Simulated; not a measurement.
A crystal relaxed with r2SCAN has space group P2_13 (No. 198) and a = 4.758 Å.

```json
{"atom": "Si", "site": "4a", "x": "0.1645", "y": "0.3355", "z": "0.6645"}
{"atom": "Xx", "site": "4a", "x": "0.8764", "y": "0.6236", "z": "0.3764"}
```

With r2SCAN the valence top lies at Γ–X (0.55 of the way from Γ) and the conduction bottom at k = (0, -0.083, 0.385), 0.62 eV higher; the smallest vertical gap, at Γ–X (0.67 of the way from Γ), is 0.67 eV. HSE06 gives an indirect gap of 1.15 eV, from Γ–X (0.55 of the way from Γ) to k = (0, -0.083, 0.385); the least direct gap is 1.20 eV at Γ–X (0.67 of the way from Γ). With PBE0 the valence top lies at Γ–X (0.55 of the way from Γ) and the conduction bottom at k = (0, -0.083, 0.385), 1.83 eV higher; the smallest vertical gap, at Γ–X (0.67 of the way from Γ), is 1.88 eV. Meshes: r2SCAN 6×6×6, HSE06 4×4×4, PBE0 4×4×4. r2SCAN's ε∞ is 21.0 in all directions.

Problem. Which element is Xx?
A. Fe
B. Os
C. Ru

Solution. B. Xx is Os: OsSi (P2_13) from a database of computed structures. Around Si lie 7 Os at 2.37–2.77 Å; around Os lie 7 Si at 2.37–2.77 Å.

The values are computed, spin-unpolarised, and not measurements.

No spin-orbit coupling is included; it can move band edges with weight on the heavy atoms by tenths of an eV.

Where an edge lies off the special points, it is a point of the mesh or the k point where a search put PBE's edge or least direct gap, reused for the other functionals, whose own edges may lie a little apart.

Coordinates of k points refer to the reciprocal vectors of the primitive cell of the runs.

The meshes of the hybrids are coarse, so their gaps aren't converged to the digits shown.

Cost: 7 timed runs behind this (inputs of 8 atoms) needed 8.4 to 99 s of wall time each (median 33 s), on 4 threads of Arm Neoverse V1. Among them: PBE band structure, 8.4 s; r2SCAN single point, 8.5 s; PBE relaxation, 15 s; r2SCAN relaxation, 33 s; HSE06 single point, 94 s; PBE0 single point, 99 s. The times give a sense of scale, and aren't a controlled comparison. The hosts were shared, and the program was a development build.
